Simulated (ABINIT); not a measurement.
The system is Ga2AsP.

```
CELL_PARAMETERS angstrom
1.96511 1.13456 6.41726
-1.96511 1.13456 6.41726
0.00000 -2.26911 6.41726
ATOMIC_POSITIONS crystal
As 0.87507 0.87507 0.87507
Ga 0.49751 0.49751 0.49751
Ga 0.00244 0.00244 0.00244
P 0.37498 0.37498 0.37498
```

The cell comes from a database or a generator and needn't be the stable form of this composition.

* Program: ABINIT 10.8.3 (patched build)
* Task: relaxation of cell and atoms
* Functional: LDA
* Potentials or basis: JTH PAW LDA v2.0
* Cutoff: 544 eV
* k mesh: 6 × 6 × 6
* Occupations: fermi-dirac, width 0.05 eV
* Spin: no spin polarisation

At the start: pressure -2.5 GPa; volume 21.46 Å³/atom.

Question: Where does the relaxation end?

Answer: Over 9 steps the energy falls by 5.7 meV/atom and the volume is 20.76 Å³/atom (-3.3 %); space group R3m (No. 160, to 0.05 Å).

Step by step:
```
step  energy change (eV)  largest force (eV/Å)  pressure (GPa)  volume (Å³)
   1              0.0000                0.0142           -2.53        85.84
   2             -0.0093                0.0099           -1.97        85.18
   3              0.0231                1.0570            0.87        82.30
   4             -0.0201                0.1668           -0.66        83.73
   5             -0.0211                0.1574           -0.41        83.46
   6             -0.0219                0.1325            0.06        82.99
   7             -0.0228                0.0194            0.06        82.98
   8             -0.0229                0.0056            0.01        83.03
   9             -0.0229                0.0007            0.00        83.03
```

Final structure:
```xyz
4
Lattice="1.9437 1.1222 6.3442 -1.9437 1.1222 6.3442 0.0000 -2.2444 6.3442" Properties=species:S:1:pos:R:3 pbc="T T T"
As    0.0000    0.0000   16.6565
Ga    0.0000    0.0000    9.4692
Ga    0.0000    0.0000    0.0467
P     0.0000    0.0000    7.1344
```

Run time: the LDA cell relaxation behind this (4 atoms in its input) took 32 min of wall time on one thread of Arm Neoverse V2. The command was `abinit run.abi > log 2>&1`. The host was shared with other jobs, which can slow a run.
